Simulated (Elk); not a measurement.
Runs of Elk 11.2.3 (patched build) on Li2Se. The structure is cubic, space group Fm-3m (No. 225). Conventional cell: a = 6.005 Å, b = 6.005 Å, c = 6.005 Å, α = 90.00°, β = 90.00°, γ = 90.00°. Se (site symmetry m-3m) is surrounded by 8 Li at 2.60 Å. Li (site symmetry -43m) is surrounded by 4 Se at 2.60 Å. 

```tsv
task	level	potentials or basis	band path	tasks	gmaxvr	lmaxapw	epspot	rgkmax	gap on the mesh (eV)
band structure	LDA	APW+lo	G-X-W-K-G-L-U-W-L-K	[0, 21]	14	9	1e-06	8	(a)
single point	PBEsol	APW+lo converged	-	[0, 33, 43, 53]	20	10	1e-06	10	2.84
band structure	PBEsol	APW+lo	G-X-W-K-G-L-U-W-L-K	[0, 21]	14	9	1e-06	8	2.85
band structure	TB-mBJ	APW+lo	G-X-W-K-G-L-U-W-L-K	[0, 21]	14	9	-	8	4.13
```

Alike in all rows: no spin polarisation; cell as given; k mesh 8 × 8 × 8; smearing fermi-dirac 0.05 eV.

Question: Estimate the missing entries.

Answer: (a) 2.82.

Caveats: this is a model potential without an energy functional, so only levels have meaning (some runs).

A k mesh can miss the band edges, and the runs leave out spin-orbit coupling on Se.

Not every run made on this cell is shown here.

Time and hardware: 4 timed runs behind this (inputs of 3 atoms) needed 8.5 to 88 s of wall time each, on 4 to 8 threads of Arm Neoverse V2 or Intel Xeon Platinum 8375C (Ice Lake). For example: LDA band structure, 8.5 s on 8 threads; PBEsol single point, 88 s on 4 threads. This isn't a like-for-like benchmark. The hosts were shared, so the times are rough.
